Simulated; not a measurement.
A run of the program is set up as follows.

Contents of input.yaml:

```yaml
crystal:
  lattice:
    - [2.97, 0.0, 0.0]
    - [-1.485, 2.5720954492, 0.0]
    - [0.0, 0.0, 3.07]
  atoms:
    - { symbol: Cr, position: [0.0, 0.0, 0.0], spin: 3.0 }
    - { symbol: B, position: [0.6666666667, 0.3333333333, 0.5] }
    - { symbol: B, position: [0.3333333333, 0.6666666667, 0.5] }
hamiltonian:
  xc: pbe
  pseudopotentials: { kind: paw }
magnetization:
  spin_polarized: true
kpoints:
  mp_grid: { grid: [10, 10, 9] }
scf:
  occupations: { method: gaussian, width: 0.025 }
output:
  forces: true
  stress: true
  eigenvalues: true
  write_density: true
  write_potential: true
  elf: true
  volumetric_format: npy
```

Potentials or basis: built-in PAW.

Launch:

```bash
$ dft run input.yaml --threads 2 --pin off --max-ram 5632MiB --backend cpu --events-out ev --progress --plain --runs-dir out
```

Task: Estimate the band gap on the k mesh.

Result: None (metal or under the smearing width).

Task: What does it give for the site moments?

Result: Cr +1.21; B -0.01 μB.

Task: What does it give for the absolute moment?

Result: 1.37 μB per cell.

Stress tensor (GPa, compression positive):
```
-3.20  0.00  0.00
 0.00 -3.20  0.00
 0.00  0.00 -6.34
```

Caveat: a cell with one magnetic atom can't hold antiferromagnetic order, which such compounds often take.

Cost: the PBE single point behind this (3 atoms in its input) took 1.5 s (wall time) on 2 threads of AMD EPYC 9R45 (Zen 5), with a peak memory of 0.39 GiB. The host was shared, so the time is rough. The program was a development build.
